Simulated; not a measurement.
**How far is PAW off for AlRh?**

```
Al Rh
1.0
     2.97732    0.00000    0.00000
     0.00000    2.97732    0.00000
     0.00000    0.00000    2.97732
Al Rh
1 1
Direct
  0.00000 0.00000 0.00000
  0.51008 0.50000 0.50000
```

Atom numbers follow the list: Al1, Rh2.

Structure from Materials Project entry mp-364 (possibly hypothetical), not relaxed further. The listed cell was then made from it by scaling, straining or moving an atom.

Levels of theory: DFT, r2SCAN, PAW with the program's default frozen-core files, scalar-relativistic; DFT, r2SCAN, all-electron PAW with datasets made for the crystal, scalar-relativistic; DFT, r2SCAN, all-electron LAPW, scalar-relativistic.

For PAW: a Γ-centred 11×11×11 k mesh, Fermi–Dirac smearing of 0.03 eV, cutoff 500 eV, no spin polarisation; the PAW files were made with PBE, and the program remakes their frozen cores for this functional. The crystal-made all-electron datasets (AE datasets) take a cutoff of 280 eV at this cell. LAPW targets a basis error of 0.5 meV/atom. The runs share mesh, smearing and spin set-up. Plane-wave (PAW) pressures include the program's estimate of the Pulay term.

Stress and pressure are positive in compression.

The change that made this cell: atom 2 (Rh) moved by (0.0300, 0.0000, 0.0000) Å.

| quantity | PAW | AE datasets | LAPW |
| --- | --- | --- | --- |
| pressure (GPa) | 0.23 | ? | ? |
| force on Al1, x (eV/Å) | 0.198 | 0.198 | 0.199 |
| force on Rh2, x (eV/Å) | -0.198 | -0.198 | -0.199 |

**Question.** Fill in "AE datasets" for the row "pressure (GPa)".

**Answer.** 0.37.

**Question.** What belongs in the row "pressure (GPa)", column "LAPW"?

**Answer.** 0.41.

Timing: 3 timed runs behind this (inputs of 2 atoms) took 10 to 37 s of wall time each, on one thread (processor not recorded). The program was a development build.
